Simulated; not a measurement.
A 2-atom cell of KF started from a crystallographic database, relaxed with r2SCAN: it is cubic, Fm-3m (No. 225); conventional cell a = 5.318 Å, 18.80 Å³ an atom. K is surrounded by 6 F at 2.66 Å; F is surrounded by 6 K at 2.66 Å. One-shot G0W0@PBE on a 6×6×6 mesh (contour deformation, no spin-orbit coupling), from a PBE gap of 6.259 eV over the mesh points (the G0W0 gap is direct on the mesh); the number N of bands summed and the screening cutoff rise together. The values are computed, spin-unpolarised, and not measurements.

```csv
N,cutoff (eV),1000/N,G0W0 gap (eV)
93,100,10.753,9.599
214,180,4.673,9.752
```

Problem. Lay a straight line in 1000/N through these rows.

Solution. The slope is -0.0252 eV per unit of 1000/N and the intercept 9.870 eV.

Problem. Predict the gap at N = 408 (260 eV).

Solution. 9.870 + (-0.0252) × 2.451 = 9.808 eV; the run gives 9.856 eV, +0.048 eV from the line.

Problem. With that run's result added, what limit do the last two rows suggest?

Solution. Their slope is (9.856 − 9.752)/(2.451 − 4.673) = -0.0468, which meets 1/N = 0 at 9.97 eV, against 9.870 eV from the first line. The slope steepens, so 1/N isn't yet asymptotic and the true limit probably lies higher still; the k mesh isn't extrapolated.

Time and hardware: 3 timed runs behind this (inputs of 2 atoms) took 55 to 81 s of wall time each, on one NVIDIA H100 GPU, with 2 threads of AMD EPYC 7R13 (Zen 3). The hosts were shared, and the program was a development build.
